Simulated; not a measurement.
Here is a calculation.

input.yaml

```yaml
crystal:
  lattice:
    - [8.958139, 0.0, 0.0]
    - [0.0, 2.860253, 0.0]
    - [0.0, 0.0, 4.918236]
  atoms:
    - { symbol: Cu, position: [0.0, 0.0, 0.5] }
    - { symbol: Cu, position: [0.5, 0.0, 0.5] }
    - { symbol: Si, position: [0.25, 0.5, 0.122141] }
    - { symbol: Si, position: [0.75, 0.5, 0.877859] }
    - { symbol: O, position: [0.75, 0.0, 0.054768] }
    - { symbol: O, position: [0.25, 0.0, 0.945232] }
    - { symbol: O, position: [0.097254, 0.5, 0.304343] }
    - { symbol: O, position: [0.902746, 0.5, 0.695657] }
    - { symbol: O, position: [0.402746, 0.5, 0.304343] }
    - { symbol: O, position: [0.597254, 0.5, 0.695657] }
hamiltonian:
  xc: pbesol
  pseudopotentials: { kind: paw }
  hubbard: { sites: [{ species: Cu, l: d, u_eff: 6.0 }] }
kpoints:
  mp_grid: { grid: [3, 9, 6] }
scf:
  occupations: { method: fermi_dirac, width: 0.05 }
  n_extra_bands: 25
output:
  forces: true
  stress: true
  eigenvalues: true
  dos: { projected: true, de: 0.05, nscf_kmesh: { grid: [5, 14, 9] } }
```

Potentials or basis: built-in PAW.

Command:

```sh
$ dft run input.yaml --threads 4 --pin off --max-ram 11264MiB --backend cpu --events-out ev --progress --plain --runs-dir out
```

(1) Estimate the largest force.

(2) What does it give for the band gap on the k mesh?

(3) Predict the pressure.

Results:

(1) 0.318 eV/Å.

(2) none (metal or under the smearing width).

(3) -2.1 GPa.

Caveat: the pressure holds a Pulay correction of +0.6 GPa for the finite cutoff; the run has no spin polarisation; U without spin polarisation on a metal has little footing; the PAW data sets come from PBE, with cores solved anew for the run's functional, which leaves a small shift of forces and pressure; the density of states is complete only up to the lowest level of the last band computed.

Time and hardware: the run behind this (10 atoms in its input) needed 6.9 s of wall time on 4 threads of AMD EPYC 9R45 (Zen 5), with a peak memory of 1.1 GiB. The host was shared, so the time is rough. The program was a development build.
